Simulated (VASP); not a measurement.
# ZrS in VASP: further runs, part 2 of 3

VASP 6.6.1. The steps go on from the part before.

## (3) Single point, PBEsol+U

Contents of INCAR:

```
ALGO = Normal ; DIPOL = 0.5 0.5 0.500
EDIFF = 1E-6 ; ENCUT = 520
GGA = PS ; IDIPOL = 3
ISIF = 2 ; ISMEAR = -1
LASPH = True ; LCHARG = False
LDAU = True ; LDAUJ = 0 0
LDAUL = -1 2 ; LDAUPRINT = 1
LDAUTYPE = 2 ; LDAUU = 0 2
LDIPOL = True ; LMAXMIX = 4
LREAL = False ; LWAVE = False
NBANDS = 46 ; NELM = 60
PREC = Accurate ; SIGMA = 0.05
```

Contents of KPOINTS:

```
k-points
0
Gamma
  6 6 1
```

Contents of POSCAR:

```
ZrS
1.0
    3.5500000000      0.0000000000      0.0000000000
    0.0000000000      3.5500000000      0.0000000000
    0.0000000000      0.0000000000     25.2222000000
S Zr
4 4
Direct
    0.0000000000      0.5000000000      0.2973570902
    0.5000000000      0.0000000000      0.4524664779
    0.0000000000      0.5000000000      0.5475335221
    0.5000000000      0.0000000000      0.7026429098
    0.5000000000      0.0000000000      0.3273782620
    0.0000000000      0.5000000000      0.4224453061
    0.5000000000      0.0000000000      0.5775546939
    0.0000000000      0.5000000000      0.6726217380
```

Potentials or basis: VASP PAW PBE potentials, release 64 (S, Zr_sv).

Launch:

```bash
cat potpaw_PBE.64/S/POTCAR potpaw_PBE.64/Zr_sv/POTCAR > POTCAR
mpirun -np 1 vasp_std > vasp.out
```

OUTCAR:

```text
EDIFF = 1E-6
   ENCUT = 520
   GGA = PS
   ISIF = 2
   ISMEAR = -1
   LASPH = True
   LREAL = False
   NELM = 60
   PREC = Accurate

 ion  position               nearest neighbor table
   1  0.000  0.500  0.297-   5 2.62   5 2.62   5 2.62   5 2.62   6 3.15
   2  0.500  0.000  0.452-   6 2.62   6 2.62   6 2.62   6 2.62   5 3.15   7 3.16
   3  0.000  0.500  0.548-   7 2.62   7 2.62   7 2.62   7 2.62   8 3.15   6 3.16
   4  0.500  0.000  0.703-   8 2.62   8 2.62   8 2.62   8 2.62   7 3.15
   5  0.500  0.000  0.327-   1 2.62   1 2.62   1 2.62   1 2.62   2 3.15   6 3.47   6 3.47   6 3.47
                             6 3.47
   6  0.000  0.500  0.422-   2 2.62   2 2.62   2 2.62   2 2.62   1 3.15   3 3.16   5 3.47   5 3.47
                             5 3.47   5 3.47
   7  0.500  0.000  0.578-   3 2.62   3 2.62   3 2.62   3 2.62   4 3.15   2 3.16   8 3.47   8 3.47
                             8 3.47   8 3.47
   8  0.000  0.500  0.673-   4 2.62   4 2.62   4 2.62   4 2.62   3 3.15   7 3.47   7 3.47   7 3.47
                             7 3.47

  LATTYP: Found a simple tetragonal cell.
 ALAT       =     3.5500000000
 C/A-ratio  =     7.1048450704

  Lattice vectors:

 A1 = (   3.5500000000,   0.0000000000,   0.0000000000)
 A2 = (   0.0000000000,   3.5500000000,   0.0000000000)
 A3 = (   0.0000000000,   0.0000000000,  25.2222000000)

Analysis of symmetry for initial positions (statically):
=====================================================================
 Subroutine PRICEL returns:
 Original cell was already a primitive cell.

 Routine SETGRP: Setting up the symmetry group for a
 simple tetragonal supercell.

 Subroutine GETGRP returns: Found 16 space group operations
 (whereof  8 operations were pure point group operations)
 out of a pool of 16 trial point group operations.

The static configuration has the point symmetry D_2d.
 The point group associated with its full space group is D_4h.

Analysis of symmetry for dynamics (positions and initial velocities):
=====================================================================
 Subroutine PRICEL returns:
 Original cell was already a primitive cell.

 Routine SETGRP: Setting up the symmetry group for a
[... 279 lines left out ...]

 number of electron      71.9999993 magnetization

 dipolmoment           0.000000      0.000000      0.000000 electrons x Angstroem

 Free energy of the ion-electron system (eV)
  ---------------------------------------------------
  ext. energy  EPLUGINS =         0.00000000
  ---------------------------------------------------
  free energy    TOTEN  =       -59.48912786 eV

  energy without entropy =      -59.45726403  energy(sigma->0) =      -59.47319595

 E-fermi :   2.8046     XC(G=0):  -6.0401

 val. band max:        2.7111290114   @ k =   0.5000   0.0000   0.0000
 cond. band min:       2.8216135408   @ k =   0.1667   0.1667   0.0000
 fundamental gap:      0.1104845294
 Fermi energy:         2.8046098011

 k-point     1 :       0.0000    0.0000    0.0000
  band No.  band energies     occupation
      1     -47.5282      2.00000
      2     -47.5282      2.00000
      3     -47.4189      2.00000
      4     -47.4182      2.00000
      5     -25.6504      2.00000
      6     -25.6464      2.00000
[... 479 lines left out ...]
     45       6.0888      0.00000
     46       6.0958      0.00000

------------------------ aborting loop because EDIFF is reached ----------------------------------------

 vacuum level on the upper side and lower side of the slab       (xc-potential included)        -0.130        -0.130

  FORCE on cell =-STRESS in cart. coord.  units (eV):
  Direction    XX          YY          ZZ          XY          YZ          ZX
  --------------------------------------------------------------------------------------
  -------------------------------------------------------------------------------------
  Total       -8.2159573     -8.2159573     -7.6975478      0.0000000      0.0000000      0.0000000
  in kB      -41.4122746    -41.4122746    -38.7992480      0.0000000      0.0000000      0.0000000
  external PRESSURE =     -40.5412657 kB  Pullay stress =       0.0000000 kB

 VOLUME and BASIS-vectors are now :
 -----------------------------------------------------------------------------
  energy-cutoff  :      520.00
  volume of cell :      317.86
      direct lattice vectors                 reciprocal lattice vectors
     3.550000000  0.000000000  0.000000000     0.281690141  0.000000000  0.000000000
     0.000000000  3.550000000  0.000000000     0.000000000  0.281690141  0.000000000
     0.000000000  0.000000000 25.222200000     0.000000000  0.000000000  0.039647612

 POSITION                                       TOTAL-FORCE (eV/Angst)
 -----------------------------------------------------------------------------------
      0.00000      1.77500      7.50000         0.000000      0.000000     -0.026818
      1.77500      0.00000     11.41220         0.000000     -0.000000      0.344994
      0.00000      1.77500     13.81000         0.000000      0.000000     -0.344994
      1.77500      0.00000     17.72220        -0.000000      0.000000      0.026818
      1.77500      0.00000      8.25720        -0.000000      0.000000      1.059799
      0.00000      1.77500     10.65500         0.000000     -0.000000     -0.550002
      1.77500      0.00000     14.56720         0.000000      0.000000      0.550002
      0.00000      1.77500     16.96500         0.000000      0.000000     -1.059799
 -----------------------------------------------------------------------------------
    total drift:                               -0.000000      0.000000      0.000000

  FREE ENERGIE OF THE ION-ELECTRON SYSTEM (eV)
  ---------------------------------------------------
  free  energy   TOTEN  =       -59.4891278584 eV

  energy  without entropy=      -59.4572640344  energy(sigma->0) =      -59.47319595

 vacuum level on the upper side and lower side of the slab         6.390         6.390
```

OSZICAR:

```text
N       E                     dE             d eps       ncg     rms          rms(c)
DAV:   1     0.713034354606E+03    0.71303E+03   -0.34668E+04  1000   0.138E+03
DAV:   2     0.627510372160E+01   -0.70676E+03   -0.69166E+03  1152   0.385E+02
DAV:   3    -0.577340851928E+02   -0.64009E+02   -0.63310E+02  1336   0.946E+01
DAV:   4    -0.642362211414E+02   -0.65021E+01   -0.64633E+01  1648   0.267E+01
[... 16 lines left out ...]
DAV:  21    -0.594891097533E+02   -0.31959E-04   -0.19055E-06   840   0.228E-03    0.185E-03
DAV:  22    -0.594891226757E+02   -0.12922E-04   -0.10884E-06   760   0.236E-03    0.503E-04
DAV:  23    -0.594891253639E+02   -0.26881E-05   -0.10561E-07   672   0.884E-04    0.322E-04
DAV:  24    -0.594891271927E+02   -0.18289E-05   -0.13946E-07   704   0.520E-04    0.264E-04
DAV:  25    -0.594891278584E+02   -0.66565E-06   -0.31242E-08   656   0.394E-04
   1 F= -.59489128E+02 E0= -.59473196E+02  d E =-.318638E-01
```

Wall time 5.4 min (1 thread of Intel Xeon Platinum 8375C at 2.90GHz (Ice Lake), shared host); peak memory 0.41 GiB.

What came out:

```
Free energy            : -59.4891 eV
Largest force          : 1.060 eV/Å
Band gap on the k mesh : none (metal or under the smearing width)
```

Forces in eV/Å, atoms in the order of the input:
```
S    0.000  0.000 -0.027
S    0.000  0.000  0.345
S    0.000  0.000 -0.345
S    0.000  0.000  0.027
Zr   0.000  0.000  1.060
Zr   0.000  0.000 -0.550
Zr   0.000  0.000  0.550
Zr   0.000  0.000 -1.060
```

Eigenvalues of the final occupation matrices:
| site | spin | trace | eigenvalues |
| --- | --- | --- | --- |
| site 5 d | 1 | 0.77 | 0.10 0.14 0.17 0.18 0.18 |
| site 5 d | 2 | 0.77 | 0.10 0.14 0.17 0.18 0.18 |
| site 6 d | 1 | 0.77 | 0.10 0.14 0.16 0.18 0.18 |
| site 6 d | 2 | 0.77 | 0.10 0.14 0.16 0.18 0.18 |
| site 7 d | 1 | 0.77 | 0.10 0.14 0.16 0.18 0.18 |
| site 7 d | 2 | 0.77 | 0.10 0.14 0.16 0.18 0.18 |
| site 8 d | 1 | 0.77 | 0.10 0.14 0.17 0.18 0.18 |
| site 8 d | 2 | 0.77 | 0.10 0.14 0.17 0.18 0.18 |

Caveat: the PAW data sets were made with another functional, which shifts forces and pressure a little; U without spin polarisation on a metal has little footing.

## (4) Single point, PBEsol+U

INCAR: that of step 3 with these lines changed.

```diff
@@ -7,3 +7,3 @@
 LDAUL = -1 2 ; LDAUPRINT = 1
-LDAUTYPE = 2 ; LDAUU = 0 2
+LDAUTYPE = 2 ; LDAUU = 0 3
 LDIPOL = True ; LMAXMIX = 4
```

KPOINTS is that of step 3.

POSCAR is that of step 3.

Launch:

```bash
cat potpaw_PBE.64/S/POTCAR potpaw_PBE.64/Zr_sv/POTCAR > POTCAR
mpirun -np 1 vasp_std > vasp.out
```

Wall time 5.8 min (1 thread of Intel Xeon Platinum 8375C at 2.90GHz (Ice Lake), shared host); peak memory 0.4 GiB.

The run converged. Its results:

* Free energy: -56.9442 eV
* Largest force: 1.108 eV/Å
* Band gap on the k mesh: none (metal or under the smearing width)

Forces in eV/Å, atoms in the order of the input:
```
S    0.000  0.000 -0.194
S    0.000  0.000  0.484
S    0.000  0.000 -0.484
S    0.000  0.000  0.194
Zr   0.000  0.000  1.108
Zr   0.000  0.000 -0.591
Zr   0.000  0.000  0.591
Zr   0.000  0.000 -1.108
```

Levels at points of the mesh, in eV from the Fermi level:
| k point | band 34 | band 35 | band 36 | band 37 | band 38 | band 39 |
| --- | --- | --- | --- | --- | --- | --- |
| (0.00, 0.00, 0.00) | -2.59 | -1.68 | -1.51 | -0.71 | 0.35 | 0.64 |
| (0.50, 0.00, 0.00) | -0.65 | -0.12 | -0.12 | 0.16 | 0.16 | 1.05 |
| (0.50, 0.50, 0.00) | -1.77 | -1.70 | -1.70 | 1.03 | 1.03 | 2.18 |

Eigenvalues of the final occupation matrices:
```tsv
site	spin	trace	eigenvalues
site 5 d	1	0.74	0.10 0.14 0.16 0.17 0.17
site 5 d	2	0.74	0.10 0.14 0.16 0.17 0.17
site 6 d	1	0.74	0.10 0.14 0.16 0.18 0.18
site 6 d	2	0.74	0.10 0.14 0.16 0.18 0.18
site 7 d	1	0.74	0.10 0.14 0.16 0.18 0.18
site 7 d	2	0.74	0.10 0.14 0.16 0.18 0.18
site 8 d	1	0.74	0.10 0.14 0.16 0.17 0.17
site 8 d	2	0.74	0.10 0.14 0.16 0.17 0.17
```

Caveat: the PAW data sets were made with another functional, which shifts forces and pressure a little; U without spin polarisation on a metal has little footing.

## (5) Single point, PBEsol+U

INCAR: that of step 4 with these lines changed.

```diff
@@ -7,3 +7,3 @@
 LDAUL = -1 2 ; LDAUPRINT = 1
-LDAUTYPE = 2 ; LDAUU = 0 3
+LDAUTYPE = 2 ; LDAUU = 0 4
 LDIPOL = True ; LMAXMIX = 4
```

KPOINTS is that of step 4.

POSCAR is that of step 4.

Launch:

```bash
cat potpaw_PBE.64/S/POTCAR potpaw_PBE.64/Zr_sv/POTCAR > POTCAR
mpirun -np 1 vasp_std > vasp.out
```

Wall time 6.4 min (1 thread of Intel Xeon Platinum 8375C at 2.90GHz (Ice Lake), shared host); peak memory 0.4 GiB.

It converged, with:

```yaml
Free_energy: -54.4704 eV
Largest_force: 1.151 eV/Å
Band_gap_on_the_k_mesh: none (metal or under the smearing width)
```

Forces in eV/Å, atoms in the order of the input:
```
S    0.000  0.000 -0.359
S    0.000  0.000  0.633
S    0.000  0.000 -0.633
S    0.000  0.000  0.359
Zr   0.000  0.000  1.151
Zr   0.000  0.000 -0.637
Zr   0.000  0.000  0.637
Zr   0.000  0.000 -1.151
```

Levels at points of the mesh, in eV from the Fermi level:
| k point | band 32 | band 33 | band 34 | band 35 | band 36 | band 37 | band 38 | band 39 | band 40 | band 41 |
| --- | --- | --- | --- | --- | --- | --- | --- | --- | --- | --- |
| (0.00, 0.00, 0.00) | -3.11 | -2.68 | -2.59 | -1.67 | -1.50 | -0.77 | 0.30 | 0.65 | 0.65 | 0.68 |
| (0.50, 0.00, 0.00) | -4.53 | -0.68 | -0.68 | -0.14 | -0.14 | 0.19 | 0.19 | 1.08 | 1.08 | 1.31 |
| (0.50, 0.50, 0.00) | -4.19 | -1.81 | -1.81 | -1.74 | -1.74 | 1.02 | 1.02 | 2.22 | 2.22 | 3.11 |

Eigenvalues of the final occupation matrices:
| site | spin | trace | eigenvalues |
| --- | --- | --- | --- |
| site 5 d | 1 | 0.72 | 0.09 0.13 0.16 0.17 0.17 |
| site 5 d | 2 | 0.72 | 0.09 0.13 0.16 0.17 0.17 |
| site 6 d | 1 | 0.72 | 0.09 0.13 0.15 0.17 0.17 |
| site 6 d | 2 | 0.72 | 0.09 0.13 0.15 0.17 0.17 |
| site 7 d | 1 | 0.72 | 0.09 0.13 0.15 0.17 0.17 |
| site 7 d | 2 | 0.72 | 0.09 0.13 0.15 0.17 0.17 |
| site 8 d | 1 | 0.72 | 0.09 0.13 0.16 0.17 0.17 |
| site 8 d | 2 | 0.72 | 0.09 0.13 0.16 0.17 0.17 |

Caveat: the PAW data sets were made with another functional, which shifts forces and pressure a little; U without spin polarisation on a metal has little footing.

[end of part 2 of 3]
